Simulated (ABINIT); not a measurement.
TlBr:

```
Tl Br
1.0
     3.98000    0.00000    0.00000
     0.00000    3.98000    0.00000
     0.00000    0.00000    3.98000
Tl Br
1 1
Direct
  0.00000 0.00000 0.00000
  0.50000 0.50000 0.50000
```

Base run:

```yaml
Program: ABINIT 10.8.3 (patched build)
Functional: PBEsol
Potentials_or_basis: JTH PAW PBE v2.0
Cutoff: 463 eV
k_mesh: 7 × 7 × 7
Occupations: fermi-dirac, width 0.05 eV
Spin: no spin polarisation
```

Its results: band gap on the k mesh 2.19 eV, direct.

Problem. After a change of settings the same cell gave: band gap on the k mesh 2.02 eV, direct. Which change was it?
A. functional from PBEsol to BLYP
B. k mesh from 7 × 7 × 7 to 9 × 9 × 9
C. functional from PBEsol to HCTH407; spin from no spin polarisation to spin-orbit coupling, no magnetisation
D. functional from PBEsol to PBE; k mesh from 7 × 7 × 7 to 4 × 4 × 4

Solution. B.

Caveats: spin-orbit coupling is left out, which as a rule narrows the gap of such compounds by several tenths of an eV; an odd mesh through Γ misses points on the zone boundary, where band edges often lie.

Time and hardware: 13 timed runs behind this (inputs of 2 atoms) needed 8.9 s to 3.5 min of wall time each (median 39 s), on one thread of Arm Neoverse V1 or Arm Neoverse V2. The hosts were shared, so the times are rough.
